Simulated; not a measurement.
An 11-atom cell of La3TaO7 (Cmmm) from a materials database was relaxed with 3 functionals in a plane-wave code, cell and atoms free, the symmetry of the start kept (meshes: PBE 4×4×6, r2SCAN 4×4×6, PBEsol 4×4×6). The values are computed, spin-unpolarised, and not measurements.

The PBEsol result:
```yaml
crystal:
  lattice:
    - [3.80793, -5.51414, 0.00000]
    - [3.80793, 5.51414, 0.00000]
    - [0.00000, 0.00000, 3.94023]
  atoms:
    - { symbol: La, position: [0.00000, 0.00000, 0.00000] }
    - { symbol: La, position: [0.50000, 0.00000, 0.50000] }
    - { symbol: La, position: [0.00000, 0.50000, 0.50000] }
    - { symbol: Ta, position: [0.50000, 0.50000, 0.00000] }
    - { symbol: O, position: [0.50000, 0.50000, 0.50000] }
    - { symbol: O, position: [0.43087, 0.18364, 0.00000] }
    - { symbol: O, position: [0.81636, 0.56913, 0.00000] }
    - { symbol: O, position: [0.56913, 0.81636, 0.00000] }
    - { symbol: O, position: [0.18364, 0.43087, 0.00000] }
    - { symbol: O, position: [0.12967, 0.87033, 0.50000] }
    - { symbol: O, position: [0.87033, 0.12967, 0.50000] }
```

The symmetry is Cmmm (No. 65, orthorhombic); conventional cell a = 7.616 Å, b = 11.028 Å, c = 3.940 Å, 15.04 Å³ an atom. Around La lie 8 O at 2.43–2.71 Å; around La lie 6 O at 2.32–2.45 Å; around Ta lie 6 O at 1.97–2.00 Å; around O lie 2 Ta at 1.97 Å; around O lie 1 Ta at 2.00 Å and 3 La at 2.45–2.71 Å; around O lie 4 La at 2.32–2.43 Å.

(1) Order the functionals by the relaxed volume, smallest first.
A. PBEsol
B. r2SCAN
C. PBE

(2) What lattice does r2SCAN give?

(3) How does the cell change with PBE?

(4) Held at the r2SCAN cell, what mean stress does PBE find, and does its sign point to its own minimum?

Answers

(1) A (15.04 Å³/atom), B (15.38 Å³/atom), C (15.59 Å³/atom).

(2) a = 7.689 Å, b = 11.120 Å, c = 3.956 Å; the volume differs by +2.2 % from PBEsol's. Around La lie 8 O at 2.45–2.75 Å; around La lie 6 O at 2.34–2.47 Å; around Ta lie 6 O at 1.98–2.00 Å (further sites aren't listed).

(3) a = 7.741 Å, b = 11.172 Å, c = 3.967 Å; the volume differs by +3.7 % from PBEsol's. Around La lie 8 O at 2.46–2.76 Å; around La lie 6 O at 2.35–2.48 Å; around Ta lie 6 O at 1.98–2.02 Å (further sites aren't listed).

(4) Yes. PBE +2.31 GPa, and its relaxed volume is +1.4 % from r2SCAN's. Compression counts positive, so a positive stress asks for a larger cell.

Wall times with 11 atoms in the input: PBE band structure, 7.7 s; r2SCAN relaxation, 14 s; PBEsol relaxation, 14 s; PBE relaxation, 14 s. They ran on one NVIDIA H100 GPU, with 2 threads of AMD EPYC 7R13 (Zen 3). The times give a sense of scale, and aren't a controlled comparison. The hosts were shared, so the times are rough. The program was a development build.
